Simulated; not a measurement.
The system is InTe.

```xyz
2
Lattice="0.0000 3.0800 3.0800 3.0800 0.0000 3.0800 3.0800 3.0800 0.0000" Properties=species:S:1:pos:R:3 pbc="T T T"
Te    3.0800    3.0800    3.0800
In    0.0000    0.0000    0.0000
```

Below is the output of the program for this cell. Logs are shortened: lines on timing, memory, paths and dates and some standing lists are left out, and cuts for length are marked.

```text
Warning: RAYON_NUM_THREADS=1 ignored (pool sized by the plan → 1); use --threads N
hamiltonian.pseudopotentials.datasets: crystal makes datasets for this crystal and solves the spheres of its atoms anew in each pass: cutoff 240.0 eV, the density's 960.0 eV; for an error of 0.50 meV an atom under PBE, 1.0 meV for the cell; an energy difference from a run of another recipe may be off by several times the error for the cell, under r2SCAN by more, where some 0.1 meV an atom stays at smaller errors; In in spheres of 1.376 Å, 13 of its electrons in bands; Te in spheres of 1.376 Å, 6 of its electrons in bands, 10 on its site; only band paths and densities of states list, in semicore columns, the levels of the semicore shells that are solved separately: 4d of Te
Engine: dft, aarch64-unknown-linux-gnu
Pseudopotentials: kind: all_electron
Pseudopotential: Te, paw, valence charge 16, recommended cutoff 240 eV (normal), crystal/all_electron/pbesol/scalar/gaussian/Te, Koelling and Harmon's equation, gaussian nucleus
Pseudopotential: In, paw, valence charge 13, recommended cutoff 240 eV (normal), crystal/all_electron/pbesol/scalar/gaussian/In, Koelling and Harmon's equation, gaussian nucleus
Functional definition: PBEsol
  exchange = pbesol_x
  correlation = pbesol_c
Crystal: 2 atoms, lattice volume = 58.436 Å³
Basis set: ecut = 240 eV, 531 PW (Γ), exchange–correlation on 48×48×48 points (8 copies of the dense FFT grid, shifted against one another)
Bands: 14, of which v1, the nominal top of the filled ones, is band 10 counted from 1 (9 counted from 0)
Symmetry: 48 space group operations
Space group: Fm-3m (ITA 225), of the structure as read, at distance tolerance 3.9e-5 Å
k-points: 29 of 512
Non-local potential: Te, projectors of the file, l = 0: 1, l = 1: 1
Non-local potential: In, projectors of the file, l = 0: 1, l = 1: 1, l = 2: 2
PAW form: soft (Blöchl's): semilocal exchange-correlation on the pseudo side does not see the compensation charge
PAW one-centre angular grid: Te, 110 points (default); XC on its mesh's 1857 points in the sphere
PAW one-centre angular grid: In, 590 points (default); XC on its mesh's 1869 points in the sphere
Initial density: superposition of atomic densities (neutral atoms: chi_scale 0, normalization atom)
Initial wavefunctions: pseudopotential atomic-orbital guess
Functional: x = pbesol(κ = 0.804, μ = 0.12345679012345678), c = pbesol(β = 0.046)
iter 1 solved again at ethr=1.47e-3 eV; its pass at ethr=1.00e-1 eV (dr2=2.80e-1 eV) is discarded
SCF iter   1: F=—  HF=-344780.148268 eV  |F-HF|=—  |Δ(HF+E_count)|=         —  Δρ=1.54e-2  dr2=2.49e-1  ethr=1.47e-3  ⟨swp⟩=4.9  Hψ=2482  notcnv=0
preconditioner: auto → Kerker (q_TF=auto, 2.262 Å⁻¹)  [metal: Δε(μ)=0.089 eV  Ē_g=13.928 eV  σ=0.050 eV  W_gap=0.42  n_scr=14 (ndim 8)  ℏωp=21.2 eV  f_vac=0.000  D(μ)=1.49/eV (n_scr^D=14)]
[... 11 lines left out ...]
NSCF: frozen V_eff on 43 k-points
SCF converged after 8 iterations
Free energy (F): -344780.071881 eV
Harris-Foulkes:  -344780.071881 eV  (|F-HF|=3.71e-8)
Internal energy: -344780.061067 eV  (E = F + TS)
E sigma→0 (E₀):  -344780.066474 eV
Entropy (-TS):   -0.010813 eV (-5.407 meV/atom)
Past the cutoff: the bands carry plane waves up to 1.75 times it, of which those up to 1.5 times it add -0.000279 eV an atom, each by itself; the spheres take 0.000467 eV an atom off the energy for waves past 1.75 times it
By the cutoff:   a pressure is off by up to 0.007 GPa (1.2 times the spheres' own share and the shells' term, over an atom's volume, and 0.004 GPa: a bound that held against runs at twice the plane waves)
Past the cutoffs: a stress includes 0.0012 GPa for waves and charges beyond them, in addition to the slope of what the spheres take
In the spheres:  the bands' charges fall short by 1.9e-6 e at most (sound up to 1e-3), those of shells solved beside the bands by 3.6e-7 e (sound up to 5e-4)
Fermi energy:    12.479338 eV
--- Per-component energies (eV) ---
  E_band       = 42.364932
  E_kinetic    = 176.690556
  E_local      = -2231.881976  (includes V_loc(G=0)·N_el)
  E_nonlocal   = 279.205874
  E_hartree    = 1060.049780
  E_xc         = -145.112233
  E_vxc        = -161.416018  (∫ρ·V_xc dr)
  E_paw        = -348513.770803  (= ΣΔE_a)
  E_vpaw       = -7542.421942  (= ΣTr[D̂ρ^β])
  E_ewald      = -2807.340929
  E_smearing   = -0.010813  (= −TS)
  E_closure    = 7402.098663  (closes the sum)
  Σ components = -344780.071881   (vs F -344780.071881, Δ=0.00e0)
  The terms above E_closure are by the made datasets' own strengths, without shells solved beside the bands.
--- Forces (eV/Å), atoms counted from 1 ---
  atom   1  Te     0.00000000    -0.00000000     0.00000000
  atom   2  In    -0.00000000     0.00000000     0.00000000
  max |Σ_I F_I| component: 1.39e-29 eV/Å
--- Stress (GPa, compression-positive) ---
        0.157710       0.000000       0.000000
       -0.000000       0.157710      -0.000000
        0.000000      -0.000000       0.157710
  P = ⅓ Tr σ = 0.1577 GPa (1.577 kbar)
  It holds what live shells' own plane waves past their cutoff add
--- Band table (eV; the first three rows and the last of 29) ---
  k-point 0: bands = ["-2.2464", "-2.2464", "-2.2224", "-2.2224", "-2.2224", "-0.2565", "10.1198", "10.7677", "10.7677", "10.7677", "17.6774", "17.6774"]
  k-point 1: bands = ["-2.2508", "-2.2508", "-2.2224", "-2.2189", "-2.2189", "-0.1271", "8.7281", "10.7878", "10.7878", "11.9716", "16.6240", "16.7739"]
  k-point 2: bands = ["-2.2626", "-2.2626", "-2.2230", "-2.2092", "-2.2092", "0.2301", "7.1373", "10.8568", "10.8568", "12.9450", "15.5210", "15.5498"]
  k-point 28: bands = ["-2.3927", "-2.2560", "-2.2123", "-2.2123", "-2.1791", "1.5314", "6.8705", "7.9315", "7.9315", "12.7236", "14.9388", "17.6491"]
```

Question: Write the input and the command behind it.

Answer: Band structure with PBEsol, no spin polarisation. The files as run (others can give the same):

input.yaml
```yaml
crystal:
  lattice:
    - [0.0, 3.08, 3.08]
    - [3.08, 0.0, 3.08]
    - [3.08, 3.08, 0.0]
  atoms:
    - { symbol: Te, position: [0.5, 0.5, 0.5] }
    - { symbol: In, position: [0.0, 0.0, 0.0] }
kpoints:
  mp_grid: { grid: [8, 8, 8] }
  band_path:
    path:
      - [0.0, 0.0, 0.0]
      - [0.5, 0.0, 0.5]
      - [0.5, 0.25, 0.75]
      - [0.375, 0.375, 0.75]
      - [0.0, 0.0, 0.0]
      - [0.5, 0.5, 0.5]
      - [0.625, 0.25, 0.625]
      - [0.5, 0.25, 0.75]
    npoints: 6
scf:
  occupations: { method: fermi_dirac, width: 0.05 }
hamiltonian:
  xc: pbesol
  pseudopotentials: { kind: all_electron, datasets: crystal }
output:
  forces: true
  stress: true
  eigenvalues: true
```

Potentials or basis: all-electron PAW datasets made for the crystal.
The run is started by
```sh
$ dft run input.yaml --threads 1 --pin off --max-ram 3072MiB --backend cpu --events-out ev --progress --plain --runs-dir out
```

Caveat: spin-orbit coupling is left out, which moves the levels of the heavy elements.

Time and hardware: the PBEsol band structure behind this (2 atoms in its input) took 9.4 s of wall time on one thread of Arm Neoverse V1, with a peak memory of 0.46 GiB. The host was shared, so the time is rough. The program was a development build.
